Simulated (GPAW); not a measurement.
# In3Sb (Pm-3m) in GPAW: notebook

One crystal, In3Sb, is run at these levels: PBEsol, LDA; tasks: band structure, equation of state.

All numbers are computed with GPAW 26.7.0; they aren't measurements. Logs are shortened: lines on timing, memory, paths and dates and some standing lists are left out, and cuts for length are marked. The log counts tension as positive stress, the text compression.

## 1. The structure

It takes space group Pm-3m (No. 221, cubic). Conventional cell: a = 4.837 Å, b = 4.837 Å, c = 4.837 Å, α = 90.00°, β = 90.00°, γ = 90.00°. Around Sb (site symmetry m-3m) lie 12 In at 3.42 Å. Around In (site symmetry 4/mmm) lie 4 Sb at 3.42 Å and 8 In at 3.42 Å.

The cell comes from a database or a generator and needn't be the stable form of this composition.

## 2. Band structure, PBEsol

run.py reads:

```python
from ase import Atoms
from ase.dft.bandgap import bandgap
from ase.io import write
from ase.units import GPa
from gpaw import GPAW, PW, setup_paths

setup_paths.insert(0, '.')

atoms = Atoms(['Sb', 'In', 'In', 'In'],
              cell=[[4.836962, 0.0, 0.0],
                    [0.0, 4.836962, 0.0],
                    [0.0, 0.0, 4.836962]],
              scaled_positions=[[0.0, 0.0, 0.0],
                                [0.0, 0.5, 0.5],
                                [0.5, 0.0, 0.5],
                                [0.5, 0.5, 0.0]],
              pbc=True)

calc = GPAW(mode=PW(600),
            xc='PBEsol',
            kpts={'size': (6, 6, 6), 'gamma': True},
            occupations={'name': 'fermi-dirac', 'width': 0.05},
            nbands=42,
            convergence={'density': 1e-05, 'energy': 1e-05},
            maxiter=150,
            txt='gpaw.txt')
atoms.calc = calc
energy = atoms.get_potential_energy()
forces = atoms.get_forces()
stress = atoms.get_stress()
calc.write('gs.gpw')
write('result.traj', atoms)
print(f'Energy: {energy:.6f} eV')
print('Forces (eV/A):')
print(forces.round(4))
print('Stress (GPa):', (stress / GPa).round(3))
print('Fermi level:', round(calc.get_fermi_level(), 4), 'eV')
print(f'Gap: {bandgap(calc)[0]:.4f} eV, direct: {bandgap(calc, direct=True)[0]:.4f} eV')

path = atoms.cell.bandpath('GXMGRX,MR', npoints=60, eps=1e-4)
bs_calc = calc.fixed_density(kpts=path, symmetry='off', nbands=65,
                             convergence={'bands': 'CBM+6.0', 'eigenstates': 1e-6}, txt='bands.txt')
bs = bs_calc.band_structure()
bs.write('bs.json')
print(f'Gap on the path: {bandgap(bs_calc)[0]:.4f} eV')
```

Potentials or basis: PAW data sets generated in the run's folder for this functional, pw.

Started as:

```
gpaw-setup -f PBEsol In Sb
OMP_NUM_THREADS=1 python run.py
```

gpaw.txt:

```text
__  _  _
 | _ |_)|_||  |
 |__||  | ||/\| - 26.7.0

Input parameters:
  mode=PW(ecut=600.0),
  convergence={'density': 1e-05, 'energy': 1e-05},
  kpts=MonkhorstPack(size=(6, 6, 6), gamma=True),
  maxiter=150,
  nbands=42,
  occupations=Occupations(name='fermi-dirac', width=0.05),
  xc=XC(name='PBEsol')

Diagonalizing LCAO Hamiltonian
Converting LCAO to pw mode
    .-----------.
   /|           |
  / |           |
 *  |           |
 |  |           |
 | In           |
 |  .--In-------.
 | /     In    /
 |/           /
 Sb----------*

Atoms  # Å, Bohr magnetons
|   | symbol |        x |        y |        z |    initial magnetic moments |
|---|--------|----------|----------|----------|-----------------------------|
| 0 |     Sb | 0.000000 | 0.000000 | 0.000000 | ( 0.0000,  0.0000,  0.0000) |
| 1 |     In | 0.000000 | 2.418481 | 2.418481 | ( 0.0000,  0.0000,  0.0000) |
| 2 |     In | 2.418481 | 0.000000 | 2.418481 | ( 0.0000,  0.0000,  0.0000) |
| 3 |     In | 2.418481 | 2.418481 | 0.000000 | ( 0.0000,  0.0000,  0.0000) |

Unit cell  # Å
| periodic |        x |        y |        z |  lengths |    angles |
|----------|----------|----------|----------|----------|-----------|
|      yes | 4.836962 | 0.000000 | 0.000000 | 4.836962 | 90.000000 |
|      yes | 0.000000 | 4.836962 | 0.000000 | 4.836962 | 90.000000 |
|      yes | 0.000000 | 0.000000 | 4.836962 | 4.836962 | 90.000000 |

Number of symmetries: 48
Symmetry operations  # r_c * U_cc + t_c -> r_c
|    | kind |            matrix            |
|----|------|------------------------------|
|  0 |  E   |  1, 0, 0,  0, 1, 0,  0, 0, 1 |
|  1 |  σ   |  1, 0, 0,  0, 1, 0,  0, 0,-1 |
|  2 |  σ   |  1, 0, 0,  0, 0, 1,  0, 1, 0 |
|  3 |  C4  |  1, 0, 0,  0, 0, 1,  0,-1, 0 |
|  4 |  C4  |  1, 0, 0,  0, 0,-1,  0, 1, 0 |
|  5 |  σ   |  1, 0, 0,  0, 0,-1,  0,-1, 0 |
|  6 |  σ   |  1, 0, 0,  0,-1, 0,  0, 0, 1 |
|  7 |  C2  |  1, 0, 0,  0,-1, 0,  0, 0,-1 |
|  8 |  σ   |  0, 1, 0,  1, 0, 0,  0, 0, 1 |
|  9 |  C2  |  0, 1, 0,  1, 0, 0,  0, 0,-1 |
| 10 |  C3  |  0, 1, 0,  0, 0, 1,  1, 0, 0 |
| 11 |  S6  |  0, 1, 0,  0, 0, 1, -1, 0, 0 |
| 12 |  S6  |  0, 1, 0,  0, 0,-1,  1, 0, 0 |
| 13 |  C3  |  0, 1, 0,  0, 0,-1, -1, 0, 0 |
| 14 |  C4  |  0, 1, 0, -1, 0, 0,  0, 0, 1 |
| 15 |  S4  |  0, 1, 0, -1, 0, 0,  0, 0,-1 |
| 16 |  C3  |  0, 0, 1,  1, 0, 0,  0, 1, 0 |
| 17 |  S6  |  0, 0, 1,  1, 0, 0,  0,-1, 0 |
| 18 |  σ   |  0, 0, 1,  0, 1, 0,  1, 0, 0 |
| 19 |  C4  |  0, 0, 1,  0, 1, 0, -1, 0, 0 |
| 20 |  C2  |  0, 0, 1,  0,-1, 0,  1, 0, 0 |
| 21 |  S4  |  0, 0, 1,  0,-1, 0, -1, 0, 0 |
| 22 |  S6  |  0, 0, 1, -1, 0, 0,  0, 1, 0 |
| 23 |  C3  |  0, 0, 1, -1, 0, 0,  0,-1, 0 |
| 24 |  S6  |  0, 0,-1,  1, 0, 0,  0, 1, 0 |
| 25 |  C3  |  0, 0,-1,  1, 0, 0,  0,-1, 0 |
| 26 |  C4  |  0, 0,-1,  0, 1, 0,  1, 0, 0 |
| 27 |  σ   |  0, 0,-1,  0, 1, 0, -1, 0, 0 |
| 28 |  S4  |  0, 0,-1,  0,-1, 0,  1, 0, 0 |
| 29 |  C2  |  0, 0,-1,  0,-1, 0, -1, 0, 0 |
| 30 |  C3  |  0, 0,-1, -1, 0, 0,  0, 1, 0 |
| 31 |  S6  |  0, 0,-1, -1, 0, 0,  0,-1, 0 |
| 32 |  C4  |  0,-1, 0,  1, 0, 0,  0, 0, 1 |
| 33 |  S4  |  0,-1, 0,  1, 0, 0,  0, 0,-1 |
| 34 |  S6  |  0,-1, 0,  0, 0, 1,  1, 0, 0 |
| 35 |  C3  |  0,-1, 0,  0, 0, 1, -1, 0, 0 |
| 36 |  C3  |  0,-1, 0,  0, 0,-1,  1, 0, 0 |
| 37 |  S6  |  0,-1, 0,  0, 0,-1, -1, 0, 0 |
| 38 |  σ   |  0,-1, 0, -1, 0, 0,  0, 0, 1 |
| 39 |  C2  |  0,-1, 0, -1, 0, 0,  0, 0,-1 |
| 40 |  σ   | -1, 0, 0,  0, 1, 0,  0, 0, 1 |
| 41 |  C2  | -1, 0, 0,  0, 1, 0,  0, 0,-1 |
| 42 |  C2  | -1, 0, 0,  0, 0, 1,  0, 1, 0 |
| 43 |  S4  | -1, 0, 0,  0, 0, 1,  0,-1, 0 |
| 44 |  S4  | -1, 0, 0,  0, 0,-1,  0, 1, 0 |
| 45 |  C2  | -1, 0, 0,  0, 0,-1,  0,-1, 0 |
| 46 |  C2  | -1, 0, 0,  0,-1, 0,  0, 0, 1 |
| 47 |  i   | -1, 0, 0,  0,-1, 0,  0, 0,-1 |

BZ-sampling:
  Number of BZ points: 216
  Number of IBZ points: 20

  Monkhorst-Pack size: [6, 6, 6]
  Monkhorst-Pack shift: [0.08333333333333333, 0.08333333333333333, 0.08333333333333333]

K-points  # in reciprocal-cell coordinates
|     |                                coordinates |     weight |
|-----|--------------------------------------------|------------|
|   0 | (  0.00000000,   0.00000000,   0.00000000) | 0.00462963 |
|   1 | (  0.16666667,   0.00000000,   0.00000000) | 0.02777778 |
|   2 | (  0.16666667,   0.16666667,   0.00000000) | 0.05555556 |
|   3 | (  0.16666667,   0.16666667,   0.16666667) | 0.03703704 |
|   4 | (  0.33333333,   0.00000000,   0.00000000) | 0.02777778 |
|   5 | (  0.33333333,   0.16666667,   0.00000000) | 0.11111111 |
|   6 | (  0.33333333,   0.16666667,   0.16666667) | 0.11111111 |
|   7 | (  0.33333333,   0.33333333,   0.00000000) | 0.05555556 |
|   8 | (  0.33333333,   0.33333333,   0.16666667) | 0.11111111 |
|   9 | (  0.33333333,   0.33333333,   0.33333333) | 0.03703704 |
| ... |                                            |            |
|  19 | (  0.50000000,   0.50000000,   0.50000000) | 0.00462963 |

Plane wave coefficients: 3840
Cutoff: 600.0 eV

Spin-components: 1 (collinear spins)
Bands:           42
Projectors:      24
Spin-degeneracy: 2
Datatype:        complex128

Parallelization:
  kpt:    1
  domain: 1
  band:   1

Density:
  Valence electrons: 54.0
  Components: 1
  Grid points: [28 28 28]
  Charge: 0.0  # |e|

Potential:
  Grid points: [28 28 28]

species:
  Sb:
    name:    Antimony
    Z:       51.0
    valence: 15
    core:    36
    charge:  0.0  # [|e|]
    compensation charges:
      type: gauss
      rc: 0.36  # [Å]
      lmax: 2
    cutoffs:
      filter: 2.23  # [Å]
      core: 2.23  # [Å]
    projectors
    | kind |    occ | energy [eV] | rcut [Å] |
    |------|--------|-------------|----------|
    |   5s |  2.000 |     -12.861 |    1.154 |
    |   5p |  3.000 |      -4.846 |    1.233 |
    |   4d | 10.000 |     -33.456 |    1.196 |
    |    s |        |      14.351 |    1.154 |
    |    p |        |      22.365 |    1.233 |
    |    d |        |      -6.245 |    1.196 |

    Using partial waves for Sb as LCAO basis

  In:
    name:    Indium
    Z:       49.0
    valence: 13
    core:    36
    charge:  0.0  # [|e|]
    compensation charges:
      type: gauss
      rc: 0.36  # [Å]
      lmax: 2
    cutoffs:
      filter: 2.09  # [Å]
      core: 2.48  # [Å]
    projectors
    | kind |    occ | energy [eV] | rcut [Å] |
    |------|--------|-------------|----------|
    |   5s |  2.000 |      -8.248 |    1.185 |
    |   5p |  1.000 |      -2.521 |    1.244 |
    |   4d | 10.000 |     -18.596 |    1.148 |
    |    s |        |      18.964 |    1.185 |
    |    p |        |      24.691 |    1.244 |
    |    d |        |       8.615 |    1.148 |

    Using partial waves for In as LCAO basis

Reference energy: -655912.611130  # eV

eigensolver:
  PPCG
  Converge bands: occupied
  niter=2

density mixing:
  MSR1-Mixer
  Pratt-step length: 0.05
  Maximum mixing coefficient: 0.75
  Old densities: 10
  SVD Regularization: 0.005
  Good broyden scale: 1.0
  Trust region scale: 1.0
  Backstep threshold: 4.0
  History deletion threshold: 6.0
  Fourier metric: weight=20.0, sigma=0.015

occupation numbers:
  Fermi-Dirac:
    width: 0.0500  # eV

poisson solver:
  ecut: 4800.0  # eV

xc functional:
  name: PBEsol with 2 nearest neighbor stencil

convergence criteria:
- Maximum integral of absolute [dens]ity change: 1e-05 electrons / valence electron
- Maximum [total energy] change in last 3 cyles: 1e-05 eV / valence electron
- Maximum integral of absolute [eigenst]ate change: 4e-08 eV^2 / valence electron
maximum number of iterations: 150

SCF iterations
|iter     | |      energy | eigst |  dens |
|---------|-|-------------|-------|-------|
|iter:   1| |  -14.337216 | +0.27 |       |
|iter:   2| |  -14.372170 | -1.61 | -1.68 |
|iter:   3| |  -14.280896 | -2.48 | -1.71 |
|iter:   4| |  -14.275552 | -3.21 | -2.19 |
|iter:   5| |  -14.273503 | -4.19 | -2.56 |
|iter:   6| |  -14.273560 | -5.02 | -3.14 |
|iter:   7| |  -14.273580c| -5.94 | -3.73 |
|iter:   8| |  -14.273583c| -6.51 | -4.19 |
|iter:   9| |  -14.273583c| -8.37c| -5.04c|

Converged in 9 steps
Energy contributions relative to reference atoms: (reference = -655912.611130)

Energy contributions:
  Kinetic:          26.713439
  Coulomb:         -26.390432
  Zero:              0.638968
  External:          0.000000
  Xc:              -15.227078
  Entropy:          -0.016961
  Spinorbit:         0.000000
  ----------------------------
  Free energy:     -14.282064
  Extrapolated:    -14.273583

dipole moment: (-33.913917, -33.913917, -33.913917)  # |e|*Ang

Fermi level: 6.182
Eigenvalues  # (at kpt = [0.000, 0.000, 0.000])
| band index |      eig [eV] | occ [0-2] |
|------------|---------------|-----------|
|          0 |       -22.521 |     2.000 |
|        ... |               |           |
|         19 |        -7.778 |     2.000 |
|         20 |        -4.136 |     2.000 |
|         21 |         0.921 |     2.000 |
|         22 |         3.437 |     2.000 |
|         23 |         3.437 |     2.000 |
|         24 |         3.437 |     2.000 |
[... 8 lines left out ...]
|         33 |        12.274 |     0.000 |
|         34 |        12.735 |     0.000 |
|        ... |               |           |
|         41 |        15.175 |     0.000 |

No gap
No difference between direct/indirect transitions

Forces  # eV/Ang
|       x |        y |       z |
|---------|----------|---------|
| 0.00000 | -0.00000 | 0.00000 |  # Sb   0
| 0.00000 |  0.00000 | 0.00000 |  # In   1
| 0.00000 |  0.00000 | 0.00000 |  # In   2
| 0.00000 |  0.00000 | 0.00000 |  # In   3

Stress tensor  # eV/Ang^3
|         x |         y |        z |
|-----------|-----------|----------|
|  0.017906 | -0.000000 | 0.000000 |
| -0.000000 |  0.017906 | 0.000000 |
|  0.000000 |  0.000000 | 0.017906 |

# Writing to gs.gpw (mode='')
```

Wall time 3.3 min (1 thread of Arm Neoverse V2, shared host); peak memory 0.57 GiB.

Results:

```
Free energy             : -14.2821 eV
Pressure                : -2.9 GPa
Band gap along the path : none (metal or under the smearing width)
```

Levels at the corners of the path, in eV from the Fermi level:
```csv
point,band 23,band 24,band 25,band 26,band 27,band 28,band 29,band 30,band 31,band 32
Γ,-2.75,-2.75,-2.75,-2.27,-2.27,2.33,2.33,2.33,3.88,3.88
X,-3.82,-1.72,-1.46,-1.46,-0.12,-0.12,0.25,1.16,4.44,4.54
M,-5.80,-5.57,-0.50,-0.05,0.37,0.37,1.42,1.62,1.62,1.90
Γ,-2.75,-2.75,-2.75,-2.27,-2.27,2.33,2.33,2.33,3.88,3.88
R,-4.30,-4.30,-3.85,-3.85,-3.85,-3.02,5.29,5.29,5.29,7.86
X,-3.82,-1.72,-1.46,-1.46,-0.12,-0.12,0.25,1.16,4.44,4.54
M,-5.80,-5.57,-0.50,-0.05,0.37,0.37,1.42,1.62,1.62,1.90
R,-4.30,-4.30,-3.85,-3.85,-3.85,-3.02,5.29,5.29,5.29,7.86
```

Caveat: spin-orbit coupling is left out, which moves the levels of the heavy elements.

## 3. Band structure, LDA

run.py, as its differences from that of step 2:

```diff
@@ -4,5 +4,3 @@
 from ase.units import GPa
-from gpaw import GPAW, PW, setup_paths
-
-setup_paths.insert(0, '.')
+from gpaw import GPAW, PW
 
@@ -19,3 +17,3 @@
 calc = GPAW(mode=PW(600),
-            xc='PBEsol',
+            xc='LDA',
             kpts={'size': (6, 6, 6), 'gamma': True},
```

Potentials or basis: the program's PAW data sets (release 1.2.1) made for this functional, pw.

Started as:

```
OMP_NUM_THREADS=1 python run.py
```

Run time: 3.4 min. Hardware: 1 thread of Arm Neoverse V2, shared host; peak memory 0.57 GiB.

The run converged. Its results:

| Item | Value |
| --- | --- |
| Free energy | -15.1866 eV |
| Pressure | -4.2 GPa |
| Band gap along the path | none (metal or under the smearing width) |

Levels at the corners of the path, in eV from the Fermi level:
| point | band 25 | band 26 | band 27 | band 28 | band 29 | band 30 |
| --- | --- | --- | --- | --- | --- | --- |
| Γ | -2.71 | -2.35 | -2.35 | 2.31 | 2.31 | 2.31 |
| X | -1.42 | -1.42 | -0.10 | -0.10 | 0.29 | 1.22 |
| M | -0.47 | -0.04 | 0.32 | 0.32 | 1.39 | 1.65 |
| Γ | -2.71 | -2.35 | -2.35 | 2.31 | 2.31 | 2.31 |
| R | -3.80 | -3.80 | -3.80 | -2.98 | 5.23 | 5.23 |
| X | -1.42 | -1.42 | -0.10 | -0.10 | 0.29 | 1.22 |
| M | -0.47 | -0.04 | 0.32 | 0.32 | 1.39 | 1.65 |
| R | -3.80 | -3.80 | -3.80 | -2.98 | 5.23 | 5.23 |

Caveat: spin-orbit coupling is left out, which moves the levels of the heavy elements.

## 4. Equation of state, LDA

run.py reads:

```python
from ase import Atoms
from ase.eos import EquationOfState
from ase.io import Trajectory
from ase.units import GPa
from gpaw import GPAW, PW

atoms = Atoms(['Sb', 'In', 'In', 'In'],
              cell=[[4.836962, 0.0, 0.0],
                    [0.0, 4.836962, 0.0],
                    [0.0, 0.0, 4.836962]],
              scaled_positions=[[0.0, 0.0, 0.0],
                                [0.0, 0.5, 0.5],
                                [0.5, 0.0, 0.5],
                                [0.5, 0.5, 0.0]],
              pbc=True)

traj = Trajectory('eos.traj', 'w')
volumes, energies = [], []
for x in [0.94, 0.96, 0.98, 1.0, 1.02, 1.04, 1.06]:
    a = atoms.copy()
    a.set_cell(atoms.cell * x**(1 / 3), scale_atoms=True)
    calc = GPAW(mode=PW(600),
                xc='LDA',
                kpts={'size': (6, 6, 6), 'gamma': True},
                occupations={'name': 'fermi-dirac', 'width': 0.05},
                nbands=42,
                convergence={'density': 1e-05, 'energy': 1e-05},
                maxiter=150,
                txt=f'eos-{x:.2f}.txt')
    a.calc = calc
    energies.append(a.get_potential_energy(force_consistent=True))
    volumes.append(a.get_volume())
    p = -a.get_stress()[:3].mean() / GPa
    calc.write(f'eos-{x:.2f}.gpw')
    traj.write(a)
    print(f'{x:.2f} {volumes[-1]:10.4f} A^3 {energies[-1]:14.6f} eV {p:9.3f} GPa', flush=True)

v0, e0, B = EquationOfState(volumes, energies, eos='birchmurnaghan').fit()
print(f'V0 = {v0:.4f} A^3, E0 = {e0:.6f} eV, B0 = {B / GPa:.2f} GPa')
```

Started as:

```
OMP_NUM_THREADS=1 python run.py
```

It took 5.6 min on 1 thread of Arm Neoverse V2, shared host; peak memory 0.55 GiB.

Results (log left out):

| Quantity | Value |
| --- | --- |
| Equilibrium volume | 25.45 Å³/atom (rough: see the caveat) |
| Bulk modulus | 50 GPa (rough) |

Energy against volume, from the lowest point:
```csv
volume (Å³/atom),energy (meV/atom)
26.594,0.00
27.160,8.46
27.726,19.58
28.292,33.07
28.857,48.63
29.423,66.04
29.989,85.02
```

Caveat: the minimum lies near or beyond the end of the volumes run.

## 5. Summary

| task | level | potentials or basis | band path | band points | pressure (GPa) |
| --- | --- | --- | --- | --- | --- |
| band structure | PBEsol | PAW data sets generated in the run's folder for this functional, pw | GXMGRX,MR | 60 | -2.9 |
| band structure | LDA | the program's PAW data sets (release 1.2.1) made for this functional, pw | GXMGRX,MR | 60 | -4.2 |
| equation of state | LDA | the program's PAW data sets (release 1.2.1) made for this functional, pw | - | - | - |

Alike in all rows: no spin polarisation; cell as given; k mesh 6 × 6 × 6; cutoff (eV) 600; smearing fermi-dirac 0.05 eV.

Caveats: spin-orbit coupling is left out, which moves the levels of the heavy elements (some runs); the minimum lies near or beyond the end of the volumes run (some runs).

Absolute energies hang on the potentials; compare differences alone.
